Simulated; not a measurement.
## TiRh: what changed settings do

The reference input for the program (plane-wave DFT with PAW):

```yaml
crystal:
  lattice:
    - [3.115202, 0.0, 0.0]
    - [0.0, 3.115202, 0.0]
    - [0.0, 0.0, 3.115202]
  atoms:
    - { symbol: Ti, position: [0.5, 0.5, 0.5] }
    - { symbol: Rh, position: [0.0, 0.0, 0.0] }
basis:
  ecutwfc: 420
kpoints:
  mp_grid: { grid: [6, 6, 6] }
hamiltonian:
  xc: pbe
scf:
  occupations: { method: gaussian, width: 0.1 }
output:
  forces: true
  stress: true
  eigenvalues: true
```

Command:

```bash
dft run input.yaml --threads 1 --pin off --max-ram 1331MiB --backend cpu --events-out ev --progress --plain --runs-dir out
```

The run converges in 6 SCF iterations on 20 irreducible k-points: pressure -0.64 GPa, no gap.

Settings here are deliberately varied, not converged. Each trial's input is given as a difference from the reference's; energies are extrapolated to zero smearing where there is one, and pressure is positive in compression. Charged cells sit in a uniform background, and their pressures hang on that convention.

Trial 1 (volume scaled):

```diff
 crystal:
   lattice:
-    - [3.115202, 0.0, 0.0]
-    - [0.0, 3.115202, 0.0]
-    - [0.0, 0.0, 3.115202]
+    - [3.2351336022, 0.0, 0.0]
+    - [0.0, 3.2351336022, 0.0]
+    - [0.0, 0.0, 3.2351336022]
 kpoints:
-  mp_grid: { grid: [6, 6, 6] }
+  mp_grid: { kspacing: 0.83 }
 scf:
+  max_iter: 80
+  convergence: { dr2_threshold: "1e-8 eV" }
 output:
+  populations: true
+accuracy: medium
```

What happens?

The run converges in 6 SCF iterations on 4 irreducible k-points: energy 18.7 meV per atom above the reference, pressure -18.46 GPa, no gap. It warns that the SCF threshold is loose for the stress.

Trial 2:

```diff
 basis:
-  ecutwfc: 420
+  ecutwfc: 500
+  ecutrho_ratio: 6
 kpoints:
-  mp_grid: { grid: [6, 6, 6] }
+  mp_grid: { grid: [2, 2, 2], shift: [0.5, 0.5, 0.5] }
 hamiltonian:
-  xc: pbe
+  xc: r2scan
 scf:
+  n_extra_bands: 8
+  mixing: { algorithm: anderson, beta: 0.07, preconditioner: none }
+  initial_density: { chi_scale: 0, normalization: atom }
+  max_iter: 40
+accuracy: accurate
```

What does the program give?

The program refuses the input:

```text
Error: YAML parse error: error: line 26 column 1: unknown variant `accurate`, expected one of low, medium, high
```

Next try, with these keys changed back:

```diff
-accuracy: accurate
```

The run converges in 13 SCF iterations on 1 irreducible k-point: pressure -11.43 GPa, no gap.

Trial 3:

```diff
 basis:
-  ecutwfc: 420
+  ecutwfc: 500
 hamiltonian:
-  xc: pbe
+  xc: r2scan
 scf:
+  max_iter: 30
+  convergence: { dr2_threshold: "1e-11 eV" }
```

What does the program give?

The run converges in 11 SCF iterations on 20 irreducible k-points: pressure -4.22 GPa, no gap.

Trial 4:

```diff
 crystal:
   atoms:
-    - { symbol: Ti, position: [0.5, 0.5, 0.5] }
-    - { symbol: Rh, position: [0.0, 0.0, 0.0] }
+    - { symbol: Ti, position: [0.5, 0.5, 0.5], spin: 5.0 }
+    - { symbol: Rh, position: [0.0, 0.0, 0.0], spin: -5.0 }
 kpoints:
-  mp_grid: { grid: [6, 6, 6] }
+  mp_grid: { kspacing: 1.1 }
 hamiltonian:
-  xc: pbe
+  xc: lda
 scf:
-  occupations: { method: gaussian, width: 0.1 }
+  occupations: { method: methfessel_paxton, width: 0.025 }
+  lower_state_search: "off"
 output:
+  populations: true
+magnetization:
+  spin_polarized: true
```

What happens?

The run converges in 20 SCF iterations on 4 irreducible k-points: pressure -7.35 GPa, no gap, cell moment -0.25 μB. It warns that the starting moments were lost; that the state wasn't tested for a lower one.

Trial 5:

```diff
 crystal:
+  symmetry: { detect: true }
 basis:
-  ecutwfc: 420
+  ecutwfc: 590
 kpoints:
-  mp_grid: { grid: [6, 6, 6] }
+  mp_grid: { grid: [2, 2, 2] }
+  band_path: { path: [[0, 0, 0], [0.5, 0, 0], [0.5, 0.5, 0.5]], npoints: 4 }
 hamiltonian:
-  xc: pbe
+  xc: pbesol
 scf:
-  occupations: { method: gaussian, width: 0.1 }
+  occupations: { method: tetrahedron_uncorrected }
```

How does this run end?

The run converges in 8 SCF iterations on 4 irreducible k-points: pressure 3.34 GPa, no gap. It warns that the printed bands weren't solved further after the SCF.

Trial 6 (strained):

```diff
 crystal:
   lattice:
-    - [3.115202, 0.0, 0.0]
-    - [0.0, 3.115202, 0.0]
-    - [0.0, 0.0, 3.115202]
+    - [3.0236121058, 0.0375822068, -0.0586271127]
+    - [0.0375822068, 3.0055503628, -0.004888505]
+    - [-0.0586271127, -0.004888505, 3.2265198405]
 kpoints:
-  mp_grid: { grid: [6, 6, 6] }
+  mp_grid: { grid: [4, 4, 4] }
 scf:
+  convergence: { dr2_threshold: "1e-13 eV" }
 output:
-  stress: true
+  stress: false
```

What happens?

The run converges in 10 SCF iterations on 36 irreducible k-points: energy 21.0 meV per atom above the reference, no gap.

Trial 7:

```diff
+total_charge: -1
```

What does the program give?

The run converges in 9 SCF iterations on 20 irreducible k-points: pressure -20.96 GPa (with the neutralising background of the charged cell), no gap.

Wall time of the runs with 2 atoms in the input, where recorded: PBEsol single point, 2.6 s; PBE single point (4 runs), 1.6 to 3.3 s each; LDA single point, 3.5 s; r2SCAN single point (2 runs), 4.5 to 5.7 s each. They ran on one thread (processor not recorded). This isn't a like-for-like benchmark. The program was a development build.
